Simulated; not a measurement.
**Ba2CoWO6: computed properties**

Computed with an electronic-structure code, DFT PBEsol, scalar-relativistic, plane waves, PAW.

Plane waves to 420 eV, a k mesh through Γ of 8×8×8 on the computed 10-atom cell and Gaussian smearing (0.10 eV); collinear spin from starting moments 0 0 2.77 0 0 0 0 0 0 0 μB.

The structure is relaxed at this level of theory with its symmetry kept. Whether it is the stable form of this composition wasn't checked.

```
CELL_PARAMETERS angstrom
0.00000 4.00800 4.00800
4.00800 0.00000 4.00800
4.00800 4.00800 0.00000
ATOMIC_POSITIONS crystal
Ba 0.25000 0.25000 0.25000
Ba 0.75000 0.75000 0.75000
Co 0.00000 0.00000 0.00000
W 0.50000 0.50000 0.50000
O 0.74105 0.25895 0.25895
O 0.25895 0.74105 0.25895
O 0.25895 0.74105 0.74105
O 0.74105 0.25895 0.74105
O 0.25895 0.25895 0.74105
O 0.74105 0.74105 0.25895
```

- Space group: Fm-3m (No. 225)
- Volume per atom: 12.88 Å³
- Formation energy from the elements' standard states (uncorrected): -2.388 eV/atom
- Kohn–Sham band gap: none (metal)
- Density of states at the Fermi level: 5.98 states/eV per cell
- Löwdin character within 0.5 eV of the Fermi level: Co 3d 82 %, O 2p 14 %
- Bader charges (e): Ba (2 in the cell) 1.54, Co (1 in the cell) 1.33, W (1 in the cell) 2.85, O (6 in the cell) -1.21
- Total moment: 3.00 μB per cell
- Site moments (μB; atoms counted from 1 over the whole cell): Co (atom 3) 2.51, O (atom 5) 0.07, O (atom 6) 0.07, O (atom 7) 0.07, O (atom 8) 0.07, O (atom 9) 0.07, O (atom 10) 0.07

Spin-orbit coupling is left out, which matters for the bands of heavy elements.

Only this magnetic start was tried.

Cost: 9 runs of about 20 core-minutes in all, on Arm Neoverse V2 (shared hosts).